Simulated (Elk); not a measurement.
# NbW: Fourier components of the all-electron density

```
CELL_PARAMETERS angstrom
1.61743 -2.27363 0.00000
1.61743 2.27363 0.00000
0.00000 0.00000 4.59849
ATOMIC_POSITIONS crystal
Nb 0.00000 0.00000 0.00000
W 0.50000 0.50000 0.50000
```

Atoms are numbered in the order listed.

Conventional cell: a = 3.235 Å, b = 4.547 Å, c = 4.598 Å, α = 90.00°, β = 90.00°, γ = 90.00°. Nb (atom 1) is surrounded by 4 Nb at 2.79 Å and 4 W at 2.81 Å. W (atom 2) has 4 W at 2.79 Å and 4 Nb at 2.81 Å as nearest neighbours.

Structure from Materials Project entry mp-1220316 (possibly hypothetical), not relaxed further.

Spin polarisation is left out, and whether a magnetic state lies lower isn't shown here.

No spin–orbit coupling, which matters for the heavy atoms here.

Computed with Elk 11.2.3 with local patches, DFT, PBE, all-electron APW+lo, Dirac cores, scalar-relativistic bands.

Sampling and basis: a Γ-centred 11×11×6 k mesh, Fermi–Dirac smearing of 0.0272 eV, R·Kmax = 8 on the mean sphere radius, lmax = 10, no spin polarisation; no run of a second program bears this one out, and levels, gaps and moments can depend on Elk's basis and start.

|F| is in electrons for the cell listed above (2 atoms), for atoms at rest (no thermal factor, no anomalous dispersion); h k l refer to that cell's reciprocal vectors, one member of each set of equal d and |F|.

(1) List the first reflections with d and |F|.

(2) What is F(000)?

## Answers

(1) 
```
  h k l  count   d (Å)  sin θ/λ (1/Å)  F modulus (e)
  0 0 1      2  4.5985          0.109          32.12
  0 1 0      4  2.6359          0.190          30.51
  0 0 2      2  2.2992          0.217          92.22
  0 1 1      8  2.2869          0.219          92.07
 1 -1 0      2  2.2736          0.220          91.92
1 -1 -1      4  2.0381          0.245          29.12
  1 0 2      8  1.7327          0.289          28.00
  1 1 0      2  1.6174          0.309          82.08
 1 -1 2      4  1.6167          0.309          82.06
  0 0 3      2  1.5328          0.326          26.99
  1 1 1      4  1.5258          0.328          26.99
 1 -2 0      4  1.3725          0.364          26.02
 0 1 -3      8  1.3251          0.377          75.53
  1 1 2      4  1.3229          0.378          75.47
  2 0 0      4  1.3180          0.379          75.36
 2 -1 1      8  1.3152          0.380          75.27
 1 -1 3      4  1.2710          0.393          25.19
 2 0 -1      8  1.2670          0.395          25.17
 1 -2 2      8  1.1785          0.424          24.34
  0 0 4      2  1.1496          0.435          70.33
 2 0 -2      8  1.1434          0.437          70.13
 2 -2 0      2  1.1368          0.440          69.91
  1 1 3      4  1.1126          0.449          23.65
 2 -2 1      4  1.1036          0.453          23.54
 0 1 -4      8  1.0538          0.474          22.96
  1 2 0      4  1.0492          0.477          22.89
1 -1 -4      4  1.0259          0.487          65.92
  2 1 1      8  1.0229          0.489          65.80
1 -2 -3      8  1.0225          0.489          65.79
 2 -2 2      4  1.0191          0.491          65.66
```

(2) The number of electrons in the cell, 115.

Cost: the Elk run behind this (2 atoms in its input) took 2.2 min on one thread (processor not recorded).
